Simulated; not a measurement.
# MnPt3: how the energy converges with the cutoff

MnPt3, Pm-3m, a = 3.897 Å. The structure is a COD entry; whether it is the stable form wasn't checked. The program: r2SCAN, PAW, cutoff varied, Γ-centred 12×12×12 mesh on 4 atoms, Gaussian smearing 0.10 eV; collinear spin, largest moment 4.0 μB. Single points at one geometry, the cutoff alone changed; ΔE is the energy at zero smearing over the run at 850 eV. The runs up to 460 eV lie under the cutoff recommended for these PAW datasets.

| cutoff (eV) | ΔE (meV/atom) |
| --- | --- |
| 150 | 52474.08 |
| 200 | 10588.12 |
| 250 | 1475.73 |
| 300 | 152.94 |
| 350 | 16.06 |
| 380 | 8.41 |
| 460 | 4.65 |
| 500 | 3.33 |
| 520 | 2.87 |
| 600 | 1.77 |
| 700 | ? |

Assume ΔE falls exponentially with the cutoff, fit y = ln ΔE against x, the cutoff in eV, to the other rows, and predict the missing value.

y = 10.868, 9.267, 7.297, 5.030, 2.776, 2.129, 1.537, 1.203, 1.054, 0.571. Means x = 371.0, y = 4.1732; Σ(Δx)² = 197490, ΣΔxΔy = -4686; the slope is their ratio. y = 12.98 − 0.02373 x, a factor of ten per 97 eV. At 700 eV this gives ΔE = 0.03 meV/atom. The run gave 0.98, a ratio of 0.03. Between neighbouring rows the decay runs from a factor of ten per 51 eV to one per 389 eV, so one exponential is only a rough guide. The fast fall gives way to a slow tail, so a fit to low cutoffs promises convergence too early.

2 further runs of this set didn't finish or converge.

Time and hardware: 12 of the runs behind this (r2SCAN single point; inputs of 4 atoms) took 34 s to 4.5 min of wall time each (median 99 s), on one thread of Arm Neoverse V2. Launch command: `dft run input.yaml --threads 1 --pin off --max-ram 2560MiB --backend cpu --events-out ev --progress --plain --runs-dir out`. The hosts were shared, and the program was a development build.
